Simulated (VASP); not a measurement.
**SnS: relaxation of cell and atoms with PBE**

The system is SnS.

```xyz
4
Lattice="2.0593 -5.8964 0.0000 2.0593 5.8964 0.0000 0.0000 0.0000 4.1175" Properties=species:S:1:pos:R:3 pbc="T T T"
Sn    2.0593   -4.3828    1.0294
Sn    2.0593    4.3828    3.0881
S     2.0593   -1.7821    1.0294
S     2.0593    1.7821    3.0881
```

Measurements of this composition are mostly on another form, of space group No. 62.

| Item | Value |
| --- | --- |
| Program | VASP 6.6.1 |
| Task | relaxation of cell and atoms |
| Functional | PBE |
| Potentials or basis | VASP PAW PBE potentials, release 64 (Sn_d, S) |
| Cutoff | 520 eV |
| k mesh | 7 × 7 × 7 |
| Occupations | gaussian, width 0.1 eV |
| Spin | no spin polarisation |
| Further INCAR settings | ALGO = Normal; EDIFF = 1e-07; IBRION = 2; POTIM = 0.3; EDIFFG = -0.005; NSW = 60; ISIF = 3 |

The relaxed volume is 25.01 Å³/atom and the relaxed cell is a = 6.246 Å, b = 6.246 Å, c = 4.118 Å, α = 90.00°, β = 90.00°, γ = 141.49°. The space group after relaxing (to 0.05 Å) is Cmcm (No. 63) and the energy gained by relaxing is 0.0 meV/atom. The ionic steps are 3, the pressure after relaxing is 0.0 GPa and the band gap on the k mesh is 0.55 eV, indirect (least direct gap 1.14 eV).

Forces in eV/Å, atoms in the order of the input:
```
Sn   0.000 -0.001  0.000
Sn   0.000  0.001  0.000
S    0.000 -0.003  0.000
S    0.000  0.003  0.000
```

Final structure:
```xyz
4
Lattice="2.0596 -5.8967 0.0000 2.0596 5.8967 0.0000 0.0000 0.0000 4.1184" Properties=species:S:1:pos:R:3 pbc="T T T"
Sn    2.0596   -4.3830    1.0296
Sn    2.0596    4.3830    3.0888
S     2.0596   -1.7829    1.0296
S     2.0596    1.7829    3.0888
```

Levels at points of the mesh, in eV from the valence-band top:
| k point | band 18 | band 19 | band 20 | band 21 | band 22 | band 23 |
| --- | --- | --- | --- | --- | --- | --- |
| (0.00, 0.00, 0.00) | -2.43 | -2.05 | -0.69 | 3.60 | 4.06 | 4.09 |

Wall time 120 s on 1 thread of Intel(R) Xeon(R) 6975P-C (Granite Rapids), with other jobs on the host, peak memory 0.34 GiB.

Caveat: spin-orbit coupling is left out, which moves the levels of the heavy elements; an odd mesh through Γ misses points on the zone boundary, where band edges often lie.
